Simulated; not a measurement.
# Mn3AlN (Pm-3m): reference runs

Reference runs on Mn3AlN: the cell as given and a disturbed copy.

All numbers are computed with an electronic-structure code; they aren't measurements. Logs are shortened: lines on timing, memory, paths and dates and some standing lists are left out, and cuts for length are marked.

### 1 The crystal as given

It takes space group Pm-3m (No. 221, cubic). Conventional cell: a = 3.770 Å, b = 3.770 Å, c = 3.770 Å, α = 90.00°, β = 90.00°, γ = 90.00°. Mn (site symmetry 4/mmm) has 2 N at 1.88 Å as nearest neighbours. Around Al (site symmetry m-3m) lie 12 Mn at 2.67 Å. N (site symmetry m-3m) has 6 Mn at 1.88 Å as nearest neighbours.

The cell comes from a database or a generator and needn't be the stable form of this composition.

### 2 Single point, PBE, collinear spin, ferromagnetic start

input.yaml reads:

```yaml
crystal:
  lattice:
    - [3.76964, 0.0, 0.0]
    - [0.0, 3.76964, 0.0]
    - [0.0, 0.0, 3.76964]
  atoms:
    - { symbol: Mn, position: [0.0, 0.0, 0.5], spin: 4.0 }
    - { symbol: Mn, position: [0.0, 0.5, 0.0], spin: 4.0 }
    - { symbol: Mn, position: [0.5, 0.0, 0.0], spin: 4.0 }
    - { symbol: Al, position: [0.5, 0.5, 0.5] }
    - { symbol: "N", position: [0.0, 0.0, 0.0] }
hamiltonian:
  xc: pbe
  pseudopotentials: { kind: paw }
magnetization:
  spin_polarized: true
kpoints:
  mp_grid: { grid: [7, 7, 7] }
scf:
  occupations: { method: fermi_dirac, width: 0.05 }
output:
  forces: true
  stress: true
  eigenvalues: true
```

Potentials or basis: built-in PAW.

The run is started by

```
> dft run input.yaml --threads 2 --pin off --max-ram 5120MiB --backend cpu --events-out ev --progress --plain --runs-dir out
```

Output:

```text
Warning: RAYON_NUM_THREADS=2 ignored (pool sized by the plan → 2); use --threads N
Engine: dft, x86_64-unknown-linux-gnu
Pseudopotentials: kind: paw
Pseudopotential: Mn, paw, valence charge 15, recommended cutoff 420 eV (normal), Mn.paw
Pseudopotential: Al, paw, valence charge 3, recommended cutoff 420 eV (normal), Al.paw
Pseudopotential: N, paw, valence charge 5, recommended cutoff 420 eV (normal), N.paw
Functional definition: PBE
  parameter kappa = 0.804
  parameter beta = 0.06672455060314922
  exchange = pbe_x(kappa = kappa, mu = beta*pi^2/3)
  correlation = pbe_c(beta = beta)
Crystal: 5 atoms, lattice volume = 53.567 Å³
Basis set: ecut = 420 eV, 1021 PW (Γ), exchange–correlation on 54×54×54 points (8 copies of the dense FFT grid, shifted against one another)
Bands: 39, of which v1, the nominal top of the filled ones, is band 27 counted from 1 (26 counted from 0)
Symmetry: 48 space group operations
Space group: Pm-3m (ITA 221), of the structure as read, at distance tolerance 3.8e-5 Å
Magnetic group: BNS 221.92 (UNI 1594), of the structure as read, at distance tolerance 3.8e-5 Å
k-points: 20 of 343
Non-local potential: Mn, projectors of the file, l = 0: 3, l = 1: 2, l = 2: 3, l = 3: 1
Non-local potential: Al, projectors of the file, l = 0: 2, l = 1: 2, l = 2: 1
Non-local potential: N, projectors of the file, l = 0: 2, l = 1: 2, l = 2: 1
PAW form: soft (Blöchl's): semilocal exchange-correlation on the pseudo side does not see the compensation charge
PAW one-centre angular grid: Mn, 590 points (default); XC on 64 Gauss nodes
PAW one-centre angular grid: Al, 110 points (default); XC on 64 Gauss nodes
PAW one-centre angular grid: N, 110 points (default); XC on 64 Gauss nodes
Initial density: superposition of atomic densities (chi_scale 0.1, normalization cell, long waves kept (reshape's long-wave potential 0.01 eV rms))
Starting moments: Σ|m| = 12 μB on 3 of 5 sites
Initial wavefunctions: pseudopotential atomic-orbital guess
Functional: x = pbe(κ = 0.804, μ = 0.2195149727645171), c = pbe(β = 0.06672455060314922)
iter 1 solved again at ethr=2.80e-3 eV; its pass at ethr=3.10e-3 eV (dr2=1.48e0 eV) is discarded
SCF iter   1: F=—  HF=-12619.974271 eV  |F-HF|=—  |Δ(HF+E_count)|=         —  Δρ=2.26e-1 (↑2.26e-1 ↓1.84e-1)  dr2=1.49e0  dr2_m=2.04e1  M=3.884 μB ∫|m|=4.431 μB  β_m=0.30  ethr=2.80e-3  ⟨swp⟩=1.0  Hψ=7386  notcnv=0
Mixer restart at iter 1: flushing history
preconditioner: auto → Kerker (q_TF=auto, 2.723 Å⁻¹)  [metal: Δε(μ)=0.048 eV  Ē_g=8.624 eV  σ=0.050 eV  W_gap=0.23  n_scr=18 (ndim 8)  ℏωp=27.3 eV  f_vac=0.000  D(μ)=4.02/eV (n_scr^D=32)]
spin=Collinear: Kerker preconditioning applied to the charge; magnetization (m = ρ↑ − ρ↓) channel mixes plain (no charge-response kernel on spin).
SCF iter   2: F=—  HF=-12617.742116 eV  |F-HF|=—  |Δ(HF+E_count)|=    2.23e0  Δρ=1.37e-1 (↑1.32e-1 ↓1.37e-1)  dr2=2.60e-1  dr2_m=8.80e0  M=4.141 μB ∫|m|=4.710 μB  β_m=0.57  ethr=2.80e-3  ⟨swp⟩=2.4  Hψ=2149  notcnv=0
SCF iter   3: F=—  HF=-12619.960207 eV  |F-HF|=—  |Δ(HF+E_count)|=         —  Δρ=6.15e-2 (↑6.15e-2 ↓4.90e-2)  dr2=1.48e-1  dr2_m=1.46e0  M=3.256 μB ∫|m|=3.772 μB  β_m=0.57  ethr=4.91e-4  ⟨swp⟩=3.4  Hψ=3687  notcnv=0  defer=53
Mixer restart at iter 3: flushing history
SCF iter   4: F=—  HF=-12619.867355 eV  |F-HF|=—  |Δ(HF+E_count)|=   9.29e-2  Δρ=3.29e-2 (↑1.82e-2 ↓3.29e-2)  dr2=2.40e-1  dr2_m=3.08e-1  M=3.232 μB ∫|m|=3.713 μB  β_m=0.76  ethr=2.79e-4  ⟨swp⟩=3.0  Hψ=3273  notcnv=0  defer=103
SCF iter   5: F=—  HF=-12619.971684 eV  |F-HF|=—  |Δ(HF+E_count)|=   1.04e-1  Δρ=2.56e-2 (↑2.56e-2 ↓5.90e-3)  dr2=1.83e-1  dr2_m=9.20e-2  M=2.936 μB ∫|m|=3.342 μB  β_m=0.68  ethr=2.79e-4  ⟨swp⟩=3.0  Hψ=3420  notcnv=0  defer=103
SCF iter   6: F=—  HF=-12619.879810 eV  |F-HF|=—  |Δ(HF+E_count)|=   9.19e-2  Δρ=3.20e-3 (↑3.20e-3 ↓1.40e-3)  dr2=1.07e-2  dr2_m=9.79e-4  M=2.939 μB ∫|m|=3.329 μB  β_m=0.84  ethr=2.79e-4  ⟨swp⟩=3.5  Hψ=3327  notcnv=0  defer=103
SCF iter   7: F=—  HF=-12619.882607 eV  |F-HF|=—  |Δ(HF+E_count)|=   2.80e-3  Δρ=1.15e-3 (↑1.15e-3 ↓9.24e-4)  dr2=1.80e-3  dr2_m=2.30e-5  M=2.913 μB ∫|m|=3.294 μB  β_m=0.92  ethr=2.01e-5  ⟨swp⟩=2.0  Hψ=2527  notcnv=0  defer=103
SCF iter   8: F=—  HF=-12619.882762 eV  |F-HF|=—  |Δ(HF+E_count)|=   1.55e-4  Δρ=3.47e-4 (↑1.86e-4 ↓3.47e-4)  dr2=1.14e-4  dr2_m=5.37e-6  M=2.922 μB ∫|m|=3.304 μB  β_m=0.96  ethr=3.40e-6  ⟨swp⟩=2.5  Hψ=2347  notcnv=0  defer=103
SCF iter   9: F=—  HF=-12619.882740 eV  |F-HF|=—  |Δ(HF+E_count)|=   2.24e-5  Δρ=5.56e-5 (↑5.56e-5 ↓4.30e-5)  dr2=3.76e-6  dr2_m=1.43e-7  M=2.919 μB ∫|m|=3.300 μB  β_m=0.98  ethr=2.16e-7  ⟨swp⟩=2.1  Hψ=2022  notcnv=0  defer=103
SCF iter  10: F=—  HF=-12619.882761 eV  |F-HF|=—  |Δ(HF+E_count)|=   2.11e-5  Δρ=3.86e-5 (↑3.86e-5 ↓3.70e-5)  dr2=2.43e-6  dr2_m=1.29e-8  M=2.918 μB ∫|m|=3.300 μB  β_m=0.99  ethr=7.10e-9  ⟨swp⟩=2.0  Hψ=2368  notcnv=0  defer=103
SCF iter  11: F=—  HF=-12619.882761 eV  |F-HF|=—  |Δ(HF+E_count)|=   5.71e-8  Δρ=9.22e-6 (↑9.22e-6 ↓7.43e-6)  dr2=1.04e-7  dr2_m=1.27e-9  M=2.919 μB ∫|m|=3.300 μB  β_m=0.99  ethr=4.58e-9  ⟨swp⟩=2.1  Hψ=1953  notcnv=0  defer=103
SCF iter  12: F=—  HF=-12619.882761 eV  |F-HF|=—  |Δ(HF+E_count)|=   1.45e-8  Δρ=2.12e-6 (↑2.12e-6 ↓1.70e-6)  dr2=5.11e-9  dr2_m=1.09e-10  M=2.919 μB ∫|m|=3.300 μB  β_m=1.00  ethr=1.97e-10  ⟨swp⟩=2.2  Hψ=1952  notcnv=0  defer=103
SCF iter  13: F=-12619.882761 eV  HF=-12619.882761 eV  |F-HF|=3.82e-11  |Δ(HF+E_count)|=  7.57e-10  Δρ=2.76e-7 (↑1.68e-7 ↓2.76e-7)  dr2=6.49e-11  dr2_m=3.88e-12  M=2.919 μB ∫|m|=3.300 μB  ethr=9.64e-12  ⟨swp⟩=6.9  Hψ=5774  notcnv=0
SCF 1 converged in 13 iterations: F = -12619.882761 eV  dr2 = 6.49e-11
SCF converged after 13 iterations
Magnetization: 2.9186 μB (27.9593 up, 25.0407 down)
Absolute magnetization: 3.3002 μB (∫|ρ↑−ρ↓|, with the PAW one-centre terms)
Spin contamination: 0.0341 ħ² per cell (⟨S²⟩ above its minimum at these occupations)
Per-site moments (μB) at R_I (Å): [(0.888283467036994, 0.77748825), (0.8882834670369937, 0.77748825), (0.8882834670369937, 0.77748825), (-0.06807694739179175, 1.0995344277357235), (-0.07458920371307672, 0.77748825)]
Free energy (F): -12619.882761 eV
Harris-Foulkes:  -12619.882761 eV  (|F-HF|=3.82e-11)
Internal energy: -12619.855745 eV  (E = F + TS)
E sigma→0 (E₀):  -12619.869253 eV
Entropy (-TS):   -0.027016 eV (-5.403 meV/atom)
Fermi energy:    16.237487 eV
--- Per-component energies (eV) ---
  E_band       = -603.855233
  E_kinetic    = 1085.104425
  E_local      = -6536.565264  (includes V_loc(G=0)·N_el)
  E_nonlocal   = 773.567827
  E_hartree    = 2769.059599
  E_xc         = -446.555452
  E_vxc        = -549.794974  (∫ρ·V_xc dr)
  E_paw        = -4491.536276  (= ΣΔE_a)
  E_vpaw       = -914.287056  (= ΣTr[D̂ρ^β])
  E_aug_tail   = 0.000068  (compensation charges beyond the density's cutoff)
  E_ewald      = -5772.930671
  E_smearing   = -0.027016  (= −TS)
  E_closure    = 0.000000  (closes the sum)
  Σ components = -12619.882761   (vs F -12619.882761, Δ=0.00e0)
--- Forces (eV/Å), atoms counted from 1 ---
  atom   1  Mn     0.00000000    -0.00000000     0.00000000
  atom   2  Mn     0.00000000    -0.00000000     0.00000000
  atom   3  Mn    -0.00000000    -0.00000000    -0.00000000
  atom   4  Al     0.00000000    -0.00000000     0.00000000
  atom   5  N     -0.00000000     0.00000000     0.00000000
  max |Σ_I F_I| component: 4.70e-29 eV/Å
--- Stress (GPa, compression-positive) ---
       -1.244133       0.000000      -0.000000
       -0.000000      -1.244133       0.000000
        0.000000       0.000000      -1.244133
  P = ⅓ Tr σ = -1.2441 GPa (-12.441 kbar)
--- Band table (eV; the first three rows and the last of 40) ---
  k-point 0 ↑: bands = ["-63.5987", "-63.5301", "-63.5301", "-32.5379", "-32.5379", "-32.5379", "-32.2576", "-32.2576", "-32.2576", "-32.2230", "-32.2230", "-32.2230", "-1.6452", "7.7948", "11.0995", "11.0995", "11.0995", "12.6880", "12.6880", "12.6880", "12.8873", "12.8873", "15.1509", "15.1509", "15.1509", "15.6615", "15.6615", "16.9247", "16.9247", "16.9247", "16.9591", "18.6772", "18.6772", "18.6772", "19.3583", "22.7824", "22.7824", "26.7651", "28.7270"]
  k-point 1 ↑: bands = ["-63.5957", "-63.5330", "-63.5300", "-32.5319", "-32.5319", "-32.5278", "-32.2599", "-32.2599", "-32.2583", "-32.2355", "-32.2268", "-32.2268", "-1.5352", "7.9203", "10.5328", "10.9257", "10.9257", "12.7518", "12.8119", "12.8274", "12.8274", "13.0552", "15.0705", "15.1349", "15.1349", "15.6049", "15.6647", "16.8407", "16.8734", "16.8734", "16.9250", "18.5169", "19.0442", "19.0442", "19.5218", "22.7598", "23.4023", "27.1571", "27.1571"]
  k-point 2 ↑: bands = ["-63.5876", "-63.5412", "-63.5300", "-32.5173", "-32.5173", "-32.5011", "-32.2678", "-32.2678", "-32.2672", "-32.2597", "-32.2336", "-32.2336", "-1.2699", "8.0550", "9.8257", "10.6248", "10.6248", "12.3019", "12.9137", "13.0071", "13.0071", "13.5032", "14.8709", "15.1901", "15.1901", "15.2378", "15.6597", "16.5131", "16.7703", "16.7703", "16.9257", "18.8013", "19.5878", "19.9524", "19.9524", "22.6974", "24.5927", "25.2625", "25.2625"]
  k-point 19 ↓: bands = ["-62.4298", "-62.4262", "-62.4262", "-31.9759", "-31.5575", "-31.5575", "-31.1276", "-31.1258", "-31.1258", "-30.9059", "-30.9059", "-30.9042", "0.1614", "8.0043", "8.0043", "8.0155", "10.6801", "13.6081", "13.8898", "13.8898", "14.9342", "14.9342", "15.1172", "15.2847", "15.2847", "15.4141", "17.1677", "17.1677", "17.6792", "17.7432", "17.7432", "19.4811", "19.5004", "19.5004", "20.5604", "24.2287", "24.8899", "24.8899", "27.5273"]
```

Run time: 6.5 s. Hardware: 2 threads of Intel Xeon Platinum 8259CL at 2.50GHz (Skylake/Cascade Lake), shared host; peak memory 0.47 GiB.

Results:

| Property | Result |
| --- | --- |
| Free energy | -12619.8828 eV |
| Pressure | -1.2 GPa |
| Band gap on the k mesh | none (metal or under the smearing width) |
| Net moment | 2.92 μB per cell |
| Absolute moment | 3.30 μB per cell |
| Site moments | Mn +0.89; Al -0.07; N -0.07 μB |

Levels at points of the mesh, in eV from the Fermi level:
Spin up:
```
           k point  band 26  band 27  band 28  band 29  band 30  band 31
(0.00, 0.00, 0.00)    -0.58    -0.58     0.69     0.69     0.69     0.72
```
Spin down:
```csv
k point,band 23,band 24,band 25,band 26,band 27,band 28
"(0.00, 0.00, 0.00)",0.30,0.30,0.36,0.36,0.36,1.57
```

Caveat: only a ferromagnetic start was run, and an antiferromagnetic order may lie lower in energy.

### 3 Single point, PBE, collinear spin, ferromagnetic start (atoms moved at random, drawn with an rms of 0.05 Å)

input.yaml reads:

```yaml
crystal:
  lattice:
    - [3.76964, 0.0, 0.0]
    - [0.0, 3.76964, 0.0]
    - [0.0, 0.0, 3.76964]
  atoms:
    - { symbol: Mn, position: [-0.011525, -0.012007, 0.494577], spin: 4.0 }
    - { symbol: Mn, position: [-0.00581, 0.487774, 0.001773], spin: 4.0 }
    - { symbol: Mn, position: [0.502013, -0.01155, -0.008543], spin: 4.0 }
    - { symbol: Al, position: [0.513387, 0.502178, 0.49224] }
    - { symbol: "N", position: [-0.002003, -0.00156, -0.0104] }
hamiltonian:
  xc: pbe
  pseudopotentials: { kind: paw }
magnetization:
  spin_polarized: true
kpoints:
  mp_grid: { grid: [7, 7, 7] }
scf:
  occupations: { method: fermi_dirac, width: 0.05 }
output:
  forces: true
  stress: true
  eigenvalues: true
```

Potentials or basis: built-in PAW.

The run is started by

```
> dft run input.yaml --threads 2 --pin off --max-ram 5120MiB --backend cpu --events-out ev --progress --plain --runs-dir out
```

Output:

```text
Warning: RAYON_NUM_THREADS=2 ignored (pool sized by the plan → 2); use --threads N
Engine: dft, x86_64-unknown-linux-gnu
Pseudopotentials: kind: paw
Pseudopotential: Mn, paw, valence charge 15, recommended cutoff 420 eV (normal), Mn.paw
[... 86 lines left out ...]
--- Band table (eV; the first three rows and the last of 344) ---
  k-point 0 ↑: bands = ["-63.5988", "-63.5323", "-63.5262", "-32.5417", "-32.5380", "-32.5367", "-32.2610", "-32.2579", "-32.2542", "-32.2244", "-32.2218", "-32.2205", "-1.6422", "7.7948", "11.0565", "11.0707", "11.0801", "12.6860", "12.7010", "12.7179", "12.8802", "12.8859", "15.1418", "15.1435", "15.1533", "15.6623", "15.6702", "16.9171", "16.9185", "16.9212", "16.9564", "18.6817", "18.7147", "18.7306", "19.3722", "22.7775", "22.7801", "26.7174", "28.6378"]
  k-point 1 ↑: bands = ["-63.5959", "-63.5326", "-63.5288", "-32.5364", "-32.5349", "-32.5230", "-32.2642", "-32.2577", "-32.2557", "-32.2360", "-32.2267", "-32.2247", "-1.5325", "7.9196", "10.5002", "10.9026", "10.9224", "12.7492", "12.7622", "12.8357", "12.8769", "13.0578", "15.0451", "15.1265", "15.1490", "15.6118", "15.6666", "16.8247", "16.8680", "16.8816", "16.9267", "18.5321", "19.0443", "19.1046", "19.5392", "22.7545", "23.3997", "27.1232", "27.1468"]
  k-point 2 ↑: bands = ["-63.5882", "-63.5374", "-63.5315", "-32.5236", "-32.5212", "-32.4938", "-32.2746", "-32.2678", "-32.2627", "-32.2544", "-32.2350", "-32.2329", "-1.2681", "8.0521", "9.8169", "10.6096", "10.6195", "12.2940", "12.9100", "13.0027", "13.0157", "13.5053", "14.8589", "15.1704", "15.1873", "15.2489", "15.6562", "16.4998", "16.7725", "16.7893", "16.9286", "18.8059", "19.5616", "19.9890", "19.9941", "22.6920", "24.5811", "25.2642", "25.2774"]
  k-point 171 ↓: bands = ["-62.4570", "-62.4314", "-62.4150", "-31.8113", "-31.6849", "-31.6313", "-31.0825", "-31.0630", "-31.0348", "-30.9896", "-30.9807", "-30.9625", "-0.8633", "7.9412", "9.6949", "9.9192", "10.4577", "11.9942", "13.6244", "13.7653", "14.1199", "14.6809", "15.5992", "15.6394", "15.9845", "16.5988", "16.7751", "16.8969", "17.4598", "17.4985", "18.2754", "19.6126", "20.1764", "20.4396", "21.8325", "23.0498", "23.3751", "24.8249", "25.6193"]
```

Wall time 72 s (2 threads of Intel Xeon Platinum 8259CL at 2.50GHz (Skylake/Cascade Lake), shared host); peak memory 0.83 GiB.

Results:

| Item | Value |
| --- | --- |
| Free energy | -12619.8302 eV |
| Pressure | -0.7 GPa |
| Largest force | 0.664 eV/Å |
| Band gap on the k mesh | none (metal or under the smearing width) |
| Net moment | 2.90 μB per cell |
| Absolute moment | 3.28 μB per cell |
| Site moments | Mn +0.87, +0.88; Al -0.06; N -0.07 μB |

Forces on the atoms (eV/Å):
```
Mn   0.412  0.155 -0.195
Mn   0.243  0.538 -0.216
Mn  -0.347  0.133  0.082
Al  -0.559 -0.349  0.085
N    0.250 -0.477  0.244
```

Stress tensor (GPa, compression positive):
```
-0.79  0.27 -0.18
 0.27 -0.44  0.06
-0.18  0.06 -0.89
```

Levels at points of the mesh, in eV from the Fermi level:
Spin up:
| k point | band 25 | band 26 | band 27 | band 28 | band 29 | band 30 | band 31 | band 32 |
| --- | --- | --- | --- | --- | --- | --- | --- | --- |
| (0.00, 0.00, 0.00) | -1.08 | -0.57 | -0.56 | 0.69 | 0.69 | 0.69 | 0.73 | 2.45 |
Spin down:
```tsv
k point	band 23	band 24	band 25	band 26	band 27	band 28
(0.00, 0.00, 0.00)	0.29	0.31	0.35	0.36	0.37	1.55
```

Caveat: only a ferromagnetic start was run, and an antiferromagnetic order may lie lower in energy.
